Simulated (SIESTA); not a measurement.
# AlAs (F-43m) in SIESTA: notebook, part 2 of 2

SIESTA 5.4.2. Earlier steps stand in the parts before.

## (3) Optical spectrum, vdW-DF-cx (atoms moved at random, drawn with an rms of 0.15 Å)

The input, run.py:

```python
from ase.io import read
from ase.calculators.siesta import Siesta
from ase.units import Ry, GPa

atoms = read("POSCAR")

fdf = {
    'SCFMustConverge': False,
    'OccupationFunction': 'FD',
    'ElectronicTemperature': '0.05 eV',
    'MaxSCFIterations': '120',
    'SCF.Mixer.Method': 'Pulay',
    'SCF.Mixer.Weight': '0.25',
    'SCF.Mixer.History': '8',
    'SCF.DM.Tolerance': '5.0e-05',
    'SCF.H.Tolerance': '1.0e-03 eV',
    'WriteForces': 'true',
    'Charge.Mulliken': 'end',
    'Charge.Hirshfeld': 'end',
    'Charge.Voronoi': 'end',
    'SaveRho': 'true',
    'SaveElectrostaticPotential': 'true',
    'OpticalCalculation': 'true',
    'Optical.Energy.Minimum': '0.0 eV',
    'Optical.Energy.Maximum': '30 eV',
    'Optical.Broaden': '0.3 eV',
    'Optical.Mesh': ['8 8 8'],
    'Optical.OffsetMesh': 'true',
    'Optical.PolarizationType': 'polycrystal',
}
calc = Siesta(
    label="AlAs",
    command="siesta < PREFIX.fdf > PREFIX.out",
    pseudo_path="pseudos",
    pseudo_qualifier="",
    xc=('VDW', 'BH'),
    basis_set="DZP",
    mesh_cutoff=500 * Ry,
    energy_shift=0.005 * Ry,
    kpts=[8, 8, 8],
    spin="non-polarized",
    fdf_arguments=fdf,
)
atoms.calc = calc

print(f"energy = {atoms.get_potential_energy():.6f} eV")
free = atoms.get_potential_energy(force_consistent=True)
print(f"free energy = {free:.6f} eV")
print("forces (eV/A):")
print(atoms.get_forces(apply_constraint=False).round(6))
print("stress (GPa, Voigt order, tension positive):", (atoms.get_stress() / GPa).round(4))
```

The input, POSCAR:

```
AlAs
1.0
    0.0000000000      2.8304000000      2.8304000000
    2.8304000000      0.0000000000      2.8304000000
    2.8304000000      2.8304000000      0.0000000000
As Al
1 1
Direct
    0.7461270000      0.7527190000      0.7501680000
    0.0404010000     -0.0142320000     -0.0158960000
```

Potentials or basis: SPMS 1.0 NC or PseudoDojo by element (PBE files), DZP (energy shift 0.005 Ry).

Run with:

```bash
$ python run.py
```

The log of the run:

```text
Job completed
energy = -2755.076618 eV
free energy = -2755.076618 eV
forces (eV/A):
[[-1.115547  1.016113  0.997121]
 [ 1.115792 -1.015678 -0.998136]]
stress (GPa, Voigt order, tension positive): [-2.5288 -2.6468 -2.6645 -3.5692  3.1905  3.1277]
```

AlAs.fdf:

```text
SystemName	AlAs
SystemLabel	AlAs

Charge.Hirshfeld	end
Charge.Mulliken	end
Charge.Voronoi	end
ElectronicTemperature	0.05 eV
MaxSCFIterations	120
OccupationFunction	FD
Optical.Broaden	0.3 eV
Optical.Energy.Maximum	30 eV
Optical.Energy.Minimum	0.0 eV
%block Optical.Mesh
8 8 8
%endblock Optical.Mesh
Optical.OffsetMesh	true
Optical.PolarizationType	polycrystal
OpticalCalculation	true
SCF.DM.Tolerance	5.0e-05
SCF.H.Tolerance	1.0e-03 eV
SCF.Mixer.History	8
SCF.Mixer.Method	Pulay
SCF.Mixer.Weight	0.25
SCFMustConverge	False
SaveElectrostaticPotential	true
SaveRho	true
WriteForces	true

Spin	non-polarized
XC.functional	VDW
XC.authors	BH

MeshCutoff	6802.846506091811	eV
PAO.EnergyShift	0.06802846506091811	eV

NumberOfSpecies	2
NumberOfAtoms	2
%block ChemicalSpecieslabel
    1 33 As.1 As.1.psml
    2 13 Al.2 Al.2.psml
%endblock ChemicalSpecieslabel

%block PAO.BasisSizes
    As.1	DZP
    Al.2	DZP
%endblock PAO.BasisSizes

LatticeConstant	1.0 Ang
%block LatticeVectors
    0.0 2.8304 2.8304
    2.8304 0.0 2.8304
    2.8304 2.8304 0.0
%endblock LatticeVectors
AtomicCoordinatesFormat	Ang
%block AtomicCoordinatesAndAtomicSpecies
    4.2537713648 4.235113368 4.2423337184 1
    -0.0852742912 0.069358952 0.0740687376 2
%endblock AtomicCoordinatesAndAtomicSpecies
%block DM.InitSpin
%endblock DM.InitSpin

#KPoint grid
%block kgrid_Monkhorst_Pack
     8       0       0  0.0
     0       8       0  0.0
     0       0       8  0.0
%endblock kgrid_Monkhorst_Pack
```

AlAs.out:

```text
Version         : 5.4.2

[... 6 lines left out ...]
 NOTE: Please see the manual for full details and compatibility measures.

reinit: Reading from standard input
reinit: Dumping input in INPUT_TMP.85907
************************** Dump of input data file ****************************
SystemName	AlAs
SystemLabel	AlAs
Charge.Hirshfeld	end
Charge.Mulliken	end
Charge.Voronoi	end
ElectronicTemperature	0.05 eV
MaxSCFIterations	120
OccupationFunction	FD
Optical.Broaden	0.3 eV
[... 758 lines left out ...]
Optical: For insulators and closed shell systems
Optical: this number should be close to 1 if an enough
Optical: number of unoccupied bands have been included

Hirshfeld Atomic Populations:
Atom #   charge [q] valence [e]  Species
     1    -0.141075   15.141075  As.1
     2     0.141076    2.858924  Al.2
 Total     0.000001

Voronoi Atomic Populations:
Atom #   charge [q] valence [e]  Species
     1    -0.194423   15.194423  As.1
     2     0.194423    2.805577  Al.2
 Total     0.000001

Job completed
```

Hardware: 1 thread of Arm Neoverse V2, shared host.

Results:

```yaml
Free_energy: -2755.0766 eV
Pressure: 2.6 GPa
Largest_force: 1.809 eV/Å
Band_gap_on_the_k_mesh: 1.35 eV, indirect (least direct gap 2.01 eV)
Hirshfeld_charges: As -0.14; Al +0.14 e
Voronoi_charges: As -0.19; Al +0.19 e
```

Forces in eV/Å, atoms in the order of the input:
```
As  -1.116  1.016  0.997
Al   1.116 -1.016 -0.998
```

Dielectric function (mean over the directions given):
```tsv
energy (eV)	real part	imaginary part
0.27	7.79	0.00
0.90	8.05	0.00
1.62	8.87	0.00
2.25	10.48	0.49
2.97	13.97	2.45
3.60	15.00	8.16
4.32	9.96	19.90
4.95	-4.48	16.21
5.67	-3.75	8.76
6.30	-4.16	6.96
7.02	-3.69	4.24
7.74	-3.43	3.13
8.37	-2.69	2.15
9.09	-2.23	1.56
9.72	-1.64	1.19
10.44	-1.41	0.87
11.07	-1.15	0.64
11.79	-0.88	0.48
12.42	-0.61	0.34
13.14	-0.40	0.25
13.86	-0.27	0.24
14.49	-0.14	0.18
15.21	0.00	0.16
15.84	0.07	0.13
16.56	0.18	0.11
17.19	0.23	0.11
17.91	0.29	0.07
18.54	0.35	0.07
19.26	0.42	0.07
19.98	0.44	0.06
```

Caveat: the basis holds too few empty states to meet the f-sum rule, so the spectrum is short of weight at high energy; semicore shells carry a single zeta, which can move pressures by several GPa and volumes by a few percent; spectra need much finer meshes, so this one isn't converged; independent-particle spectra lack excitons; the potentials were made for another functional, which shifts forces and pressure; the basis of atomic orbitals isn't converged, which shifts pressures, moduli and gaps.
